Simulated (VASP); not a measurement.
# AgI: relaxation of the cell

AgI, P6_3mc (no. 186), 4 atoms in the cell. R2SCAN; PAW potentials I, Ag (PBE set).

## Input

INCAR.step1:
```
PREC = Accurate
ENCUT = 450
EDIFF = 1E-8
ISMEAR = 0
SIGMA = 0.02
LREAL = F
LASPH = T
ALGO = Normal
NELM = 120
LWAVE = F
LCHARG = F
METAGGA = R2SCAN
LMIXTAU = T
IBRION = 2
ISIF = 3
NSW = 60
EDIFFG = -0.005
KPAR = 4
```

INCAR.step2, as INCAR.step1 but for:
```
- IBRION = 2
- EDIFFG = -0.005
+ IBRION = 1
+ EDIFFG = -0.001
```

KPOINTS:
```
k-points
0
Gamma
  8 8 4
```

POSCAR.step1:
```
AgI
1.0
    4.5900000000      0.0000000000      0.0000000000
   -2.2950000000      3.9750566034      0.0000000000
    0.0000000000      0.0000000000      7.5200000000
I Ag
2 2
Direct
    0.3333333333      0.6666666667      0.5000000000
    0.6666666667      0.3333333333      0.0000000000
    0.3333333333      0.6666666667      0.1300000000
    0.6666666667      0.3333333333      0.6300000000
```

Commands (each step's output is kept before the next begins):
```
cat potpaw_PBE.64/I/POTCAR potpaw_PBE.64/Ag/POTCAR > POTCAR
cp INCAR.step1 INCAR
cp POSCAR.step1 POSCAR
mpirun -np 4 vasp_std > vasp.out
cp CONTCAR POSCAR
cp INCAR.step2 INCAR
mpirun -np 4 vasp_std > vasp.out
```

## Result

- Volume (A^3): 141.906
- Pressure left (GPa): 0.00
- Ionic steps: 14
- SCF steps in all: 240

Ionic steps (each pass sets up its plane waves anew for its first cell):

| Pass | Step | Energy (eV) | Largest force (eV/A) | Volume (A^3/atom) | Pressure (GPa) | SCF steps |
|---|---|---|---|---|---|---|
| 1 | 1 | -93.03366 | 0.0797 | 34.3016 | 1.08 | 39 |
| 1 | 2 | -93.05044 | 0.0237 | 35.4622 | -0.00 | 21 |
| 1 | 3 | -93.05044 | 0.0233 | 35.4748 | -0.02 | 13 |
| 1 | 4 | -93.05054 | 0.0171 | 35.4614 | -0.00 | 10 |
| 1 | 5 | -93.05060 | 0.0102 | 35.4463 | 0.01 | 10 |
| 1 | 6 | -93.05059 | 0.0033 | 35.4160 | 0.03 | 13 |
| 1 | 7 | -93.05062 | 0.0056 | 35.4359 | 0.02 | 13 |
| 1 | 8 | -93.05070 | 0.0049 | 35.4436 | 0.01 | 14 |
| 1 | 9 | -93.05090 | 0.0033 | 35.4665 | -0.00 | 17 |
| 1 | 10 | -93.05105 | 0.0005 | 35.5118 | -0.04 | 18 |
| 1 | 11 | -93.05104 | 0.0004 | 35.4115 | 0.05 | 14 |
| 1 | 12 | -93.05107 | 0.0002 | 35.4632 | 0.00 | 14 |
| 2 | 13 | -93.05162 | 0.0002 | 35.4632 | 0.01 | 32 |
| 2 | 14 | -93.05162 | 0.0002 | 35.4766 | 0.00 | 12 |

The volume after each pass is 35.4632, 35.4766 A^3/atom.

VASP 6.6.1 took 2196 s on 4 cores (Intel Xeon Platinum 8375C @ 2.90GHz (Ice Lake)), a shared host.
